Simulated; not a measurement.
**NiS: experiment and calculation**

**The experiment to reproduce.**

From “Phonons and Anisotropic Thermal Expansion Behaviour of NiX (X = S, Se, Te)”, 2019, arxiv:1902.08005, for a bulk crystal of NiS at 293 K: lattice constant a 3.4395 Å; lattice constant c 5.3514 Å.

The results are compared with them further down.

Method: DFT PBE, scalar-relativistic, plane waves, PAW.

Cutoff 420 eV; k points 15×15×8 on the computed 4-atom cell (Γ-centred); Gaussian smearing, width 0.10 eV; no spin polarisation.

Relaxed structure, symmetry kept:

```
Ni S
1.0
     3.45051    0.00000    0.00000
    -1.72525    2.98823    0.00000
     0.00000    0.00000    5.18962
Ni S
2 2
Direct
  0.00000 0.00000 0.01250
  0.00000 0.00000 0.51250
  0.33333 0.66667 0.26250
  0.66667 0.33333 0.76250
```

* Space group: P6_3/mmc (No. 194)
* Volume per atom: 13.38 Å³
* Formation energy from the elements' standard states (uncorrected): -0.274 eV/atom
* Kohn–Sham band gap: none (metal)
* Density of states at the Fermi level: 1.71 states/eV per cell
* Löwdin character within 0.5 eV of the Fermi level: Ni 3d 58 %, S 3p 34 %
* Bader charges (e): Ni (2 in the cell) 0.56, S (2 in the cell) -0.56

A ferromagnetic start lost its moments in a first run, so spin was left out; other magnetic orders weren't tried.

Against the measured lattice constant a of NiS, 3.4395 Å (293 K; quoted in the paper above), the calculated 3.451 Å is off by +0.3 %. Measured lattice constant c of NiS: 5.3514 Å (293 K; quoted in the paper above). This calculation gives 5.190 Å (-3.0 %). 2 values of this kind are on record in papers (5.351 to 5.3514 Å); this one was drawn at random among those near their median. The calculation is for 0 K without zero-point motion.

Cost: 3 timed runs behind this needed 17 to 71 s of wall time each, on 1 to 10 threads of Arm Neoverse V1 or Intel Xeon Platinum 8259CL (Skylake/Cascade Lake), where recorded. For example: PBE single point, 71 s on one thread. Launch command of the longest: `dft run input.yaml --threads 1 --pin off --max-ram 2560MiB --backend cpu --events-out ev --progress --plain --runs-dir out`. Some hosts were shared, so the times are rough. The program was a development build.
